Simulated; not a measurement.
**SnIr: do energies and stresses tell the same story?**

Method: DFT PBE, scalar-relativistic, plane waves, PAW.

Plane waves to 420 eV, a k mesh through Γ of 12×12×8 on the computed 4-atom cell and Gaussian smearing (0.10 eV); no spin polarisation.

Relaxed cell: P6_3/mmc, a = 4.033 Å, b = 4.033 Å, c = 5.659 Å, α = 90.00°, β = 90.00°, γ = 120.00°, 4 atoms in the primitive cell. Whether it is the stable form of this composition wasn't checked.

Energies at zero smearing and pressures from the stress tensor, at volumes with shape and atoms relaxed:
| V (Å³/atom) | E − E(first) (meV/atom) | P (GPa) |
| --- | --- | --- |
| 17.538 | 0.00 | 26.63 |
| 18.136 | -82.97 | 18.10 |
| 18.734 | -136.76 | 10.95 |
| 19.332 | -166.09 | 4.96 |
| 19.929 | -174.95 | -0.04 |
| 20.527 | -166.72 | -4.21 |
| 21.125 | -144.28 | -7.69 |
| 21.922 | -96.35 | -11.41 |

**Question.** Check P = −dE/dV between neighbouring volumes, and get the bulk modulus from the pressures alone.

**Answer.** With 1 eV/Å³ = 160.2 GPa:
| middle V (Å³/atom) | −ΔE/ΔV (GPa) | mean P (GPa) |
| --- | --- | --- |
| 17.837 | 22.235 | 22.364 |
| 18.435 | 14.414 | 14.522 |
| 19.033 | 7.859 | 7.955 |
| 19.630 | 2.375 | 2.461 |
| 20.228 | -2.205 | -2.127 |
| 20.826 | -6.014 | -5.950 |
| 21.524 | -9.632 | -9.549 |

The two differ by 0.13 GPa at most. The mean of two end pressures misses the average over a step by about ΔV² P″/12, up to 0.12 GPa here; with that taken off 0.02 GPa remains. Around V = 19.929 Å³/atom, the two neighbours give B = −V ΔP/ΔV = 19.929 × 9.18 / 1.196 = 152.9 GPa, against B0 = 152.0 GPa from the Birch–Murnaghan fit of the energies.

Spin–orbit coupling is left out, which can shift energies with elements as heavy as these.

Cost: 9 runs of about 4.6 core-minutes in all, on Intel Xeon 6975P-C (Granite Rapids) (shared hosts).